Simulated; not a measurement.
A relaxation computed with an electronic-structure code, from input to last step.

```yaml
crystal:
  lattice:
    - [-3.70208261, 3.70208261, 3.70208261]
    - [3.70208261, -3.70208261, 3.70208261]
    - [3.70208261, 3.70208261, -3.70208261]
  atoms:
    - { symbol: Mn, position: [0.0, 0.0, 0.0] }
    - { symbol: Al, position: [0.30488384, 0.11970564, 0.8148218] }
    - { symbol: Al, position: [0.69511616, 0.88029436, 0.1851782] }
    - { symbol: Al, position: [0.69511616, 0.50993797, 0.8148218] }
    - { symbol: Al, position: [0.30488384, 0.49006203, 0.1851782] }
    - { symbol: Al, position: [0.11970564, 0.8148218, 0.30488384] }
    - { symbol: Al, position: [0.88029436, 0.1851782, 0.69511616] }
    - { symbol: Al, position: [0.50993797, 0.8148218, 0.69511616] }
    - { symbol: Al, position: [0.49006203, 0.1851782, 0.30488384] }
    - { symbol: Al, position: [0.8148218, 0.30488384, 0.11970564] }
    - { symbol: Al, position: [0.1851782, 0.69511616, 0.88029436] }
    - { symbol: Al, position: [0.8148218, 0.69511616, 0.50993797] }
    - { symbol: Al, position: [0.1851782, 0.30488384, 0.49006203] }
basis:
  ecutwfc: 420
kpoints:
  mp_grid: { grid: [8, 8, 8] }
hamiltonian:
  xc: pbe
scf:
  occupations: { method: gaussian, width: 0.1 }
output:
  forces: true
  stress: true
  eigenvalues: true
relax:
  adjacent_minimum: "off"
  f_tol: 0.01
  max_steps: 40
```

```bash
dft run input.yaml --threads 4 --pin off --max-ram 10240MiB --backend cpu --events-out ev --progress --plain --runs-dir out
```

The calculation used DFT PBE, scalar-relativistic, plane waves, PAW.

Of 3 frames 3 are shown, positions in Å and forces in eV/Å; the SCF threshold varies from step to step.

```xyz
13
Lattice="-3.7021 3.7021 3.7021 3.7021 -3.7021 3.7021 3.7021 3.7021 -3.7021" Properties=species:S:1:pos:R:3:forces:R:3 pbc="T T T" step=1 free_energy_over_end_meV_per_atom=0.14
Mn    0.0000    0.0000    0.0000    0.0000    0.0000    0.0000
Al    2.3310    3.7021   -1.4447   -0.0241    0.0000    0.0570
Al    1.3711    0.0000    5.1468    0.0241    0.0000   -0.0570
Al    2.3310    3.7021    1.4447   -0.0241    0.0000   -0.0570
Al    1.3711    0.0000    2.2574    0.0241    0.0000    0.0570
Al    3.7021   -1.4447    2.3310    0.0000    0.0570   -0.0241
Al    0.0000    5.1468    1.3711    0.0000   -0.0570    0.0241
Al    3.7021    1.4447    2.3310    0.0000   -0.0570   -0.0241
Al    0.0000    2.2574    1.3711    0.0000    0.0570    0.0241
Al   -1.4447    2.3310    3.7021    0.0570   -0.0241    0.0000
Al    5.1468    1.3711    0.0000   -0.0570    0.0241    0.0000
Al    1.4447    2.3310    3.7021   -0.0570   -0.0241    0.0000
Al    2.2574    1.3711    0.0000    0.0570    0.0241    0.0000
13
Lattice="-3.7021 3.7021 3.7021 3.7021 -3.7021 3.7021 3.7021 3.7021 -3.7021" Properties=species:S:1:pos:R:3:forces:R:3 pbc="T T T" step=2 free_energy_over_end_meV_per_atom=0.00
Mn    0.0000    0.0000    0.0000    0.0000    0.0000    0.0000
Al    2.3304    3.7021   -1.4387    0.0098    0.0000   -0.0083
Al    1.3716    0.0000    5.1407   -0.0098    0.0000    0.0083
Al    2.3304    3.7021    1.4387    0.0098    0.0000    0.0083
Al    1.3716    0.0000    2.2634   -0.0098    0.0000   -0.0083
Al    3.7021   -1.4387    2.3304    0.0000   -0.0083    0.0098
Al    0.0000    5.1407    1.3716    0.0000    0.0083   -0.0098
Al    3.7021    1.4387    2.3304    0.0000    0.0083    0.0098
Al    0.0000    2.2634    1.3716    0.0000   -0.0083   -0.0098
Al   -1.4387    2.3304    3.7021   -0.0083    0.0098    0.0000
Al    5.1407    1.3716    0.0000    0.0083   -0.0098    0.0000
Al    1.4387    2.3304    3.7021    0.0083    0.0098    0.0000
Al    2.2634    1.3716    0.0000   -0.0083   -0.0098    0.0000
13
Lattice="-3.7021 3.7021 3.7021 3.7021 -3.7021 3.7021 3.7021 3.7021 -3.7021" Properties=species:S:1:pos:R:3:forces:R:3 pbc="T T T" step=3 free_energy_over_end_meV_per_atom=0.00
Mn    0.0000    0.0000    0.0000    0.0000    0.0000    0.0000
Al    2.3304    3.7021   -1.4387    0.0098    0.0000   -0.0083
Al    1.3716    0.0000    5.1407   -0.0098    0.0000    0.0083
Al    2.3304    3.7021    1.4387    0.0098    0.0000    0.0083
Al    1.3716    0.0000    2.2634   -0.0098    0.0000   -0.0083
Al    3.7021   -1.4387    2.3304    0.0000   -0.0083    0.0098
Al    0.0000    5.1407    1.3716    0.0000    0.0083   -0.0098
Al    3.7021    1.4387    2.3304    0.0000    0.0083    0.0098
Al    0.0000    2.2634    1.3716    0.0000   -0.0083   -0.0098
Al   -1.4387    2.3304    3.7021   -0.0083    0.0098    0.0000
Al    5.1407    1.3716    0.0000    0.0083   -0.0098    0.0000
Al    1.4387    2.3304    3.7021    0.0083    0.0098    0.0000
Al    2.2634    1.3716    0.0000   -0.0083   -0.0098    0.0000
```

Time: 25 s on 4 threads of Intel(R) Xeon(R) Processor @ 2.70GHz (shared host), peak memory 0.73 GiB.

Spin polarisation was left out, and a magnetic state may lie lower.